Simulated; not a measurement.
## InP₃: a ladder of calculations

Cell of run 1: a COD entry, its atoms then relaxed with PBE in this cell.

```cif
data_InP3
_symmetry_space_group_name_H-M 'R-3m:H'
_symmetry_Int_Tables_number 166
_cell_length_a 7.4490
_cell_length_b 7.4490
_cell_length_c 9.8850
_cell_angle_alpha 90.000
_cell_angle_beta 90.000
_cell_angle_gamma 120.000
loop_
_atom_site_label
_atom_site_type_symbol
_atom_site_symmetry_multiplicity
_atom_site_Wyckoff_symbol
_atom_site_fract_x
_atom_site_fract_y
_atom_site_fract_z
In In 6 c 0.0000 0.0000 0.2741
P P 18 h 0.1845 0.8155 0.6108
```

One atom of each set is listed; the run and its k-mesh use a cell of 8 atoms with edges of 5.42, 5.42, 5.42 Å.

All runs are DFT with the program (plane waves and PAW, scalar-relativistic unless spin–orbit coupling is named, Γ-centred meshes, Fermi–Dirac smearing where given) in this cell.

Run 1: PBE, atoms relaxed; 420 eV, 9×9×9 k-points, smearing 0.05 eV.
Run 2: r2SCAN, at the relaxed atoms; 500 eV, 9×9×9 k-points, smearing 0.05 eV.
Run 3: PBE with spin–orbit coupling, at the relaxed atoms; 420 eV, 9×9×9 k-points, smearing 0.05 eV.
Run 4: LDA, at the relaxed atoms; 420 eV, 9×9×9 k-points, smearing 0.05 eV.
Run 5: PBEsol, at the relaxed atoms; 420 eV, 9×9×9 k-points, smearing 0.05 eV.

```
run  In V_zz (η)    P V_zz (η)
  1  5.73 (0.00)  -4.85 (0.87)
  2  6.09 (0.00)  -5.54 (0.81)
  3            ?             ?
  4  5.68 (0.00)  -4.41 (0.93)
  5  5.67 (0.00)  -4.51 (0.89)
```

V_zz in 10²¹ V/m².

Q: Estimate the row of run 3.

A: In: 5.72 (0.00); P: -4.83 (0.87). It lies nearest to run 1, from whose tensors on these sites it differs by 0.02 at most (largest principal value of the difference, on P). Taken one at a time, the functional (between the two that differ most) moves the tensors on these sites by up to 1.13 (largest principal value of the change, on P), spin–orbit coupling by 0.02 (P).

In runs 1, 2, 3, 4, 5 there is no gap above 0.1 eV, so the gradients can move by 10 % or more with the k-mesh.

Time and hardware: 5 timed runs behind this (inputs of 8 atoms) took 26 s to 3.3 min of wall time each (median 46 s), on one thread of Intel Xeon Platinum 8488C (Sapphire Rapids). Launch command: `dft run input.yaml --threads 1 --pin off --max-ram 3072MiB --backend cpu --events-out ev --progress --plain --runs-dir out`. The hosts were shared, and the program was a development build.
